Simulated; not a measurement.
The system is MnAu4.

```
Au Mn
1.0
    -3.26528    3.26528    2.00106
     3.26528   -3.26528    2.00106
     3.26528    3.26528   -2.00106
Au Mn
4 1
Direct
  0.60154 0.20461 0.80616
  0.79539 0.60154 0.39693
  0.20461 0.39846 0.60307
  0.39846 0.79539 0.19384
  0.00000 0.00000 0.00000
```

The cell is a database's computed one.

Program: an electronic-structure code. Alike in all runs: potentials or basis built-in PAW; cell as given; cutoff (eV) 420.

Question: Order these runs on this cell by their pressure, lowest first.
A. level LDA; spin non-collinear, ferromagnetic start, SOC; k mesh 6 × 6 × 6; smearing fermi-dirac 0.05 eV; points for each segment of the path 14
B. level PBE; spin collinear, ferromagnetic start; k mesh 8 × 8 × 8; smearing gaussian 0.014 eV
C. level PBEsol; spin collinear, ferromagnetic start; k mesh 8 × 8 × 8; smearing fermi-dirac 0.05 eV; points for each segment of the path 14
D. level BLYP; spin collinear, ferromagnetic start; k mesh 8 × 8 × 8; smearing fermi-dirac 0.05 eV; points for each segment of the path 14

Answer: A (-12.1 GPa), C (-5.9 GPa), B (2.0 GPa), D (11.3 GPa).

Caveats: the PAW data sets come from PBE, with cores solved anew for the run's functional, which leaves a small shift of forces and pressure (some runs); the thresholds are loose for stress (some runs).

Wall-clock times with 5 atoms in the input: PBEsol band structure, 15 s; PBE single point, 21 s; BLYP band structure, 33 s; LDA band structure with spin-orbit coupling, 87 s. They ran on 2 threads of AMD EPYC 9R45 (Zen 5) or Intel Xeon 6975P-C (Granite Rapids). The times give a sense of scale, and aren't a controlled comparison. The hosts were shared with other jobs. The program was a development build.
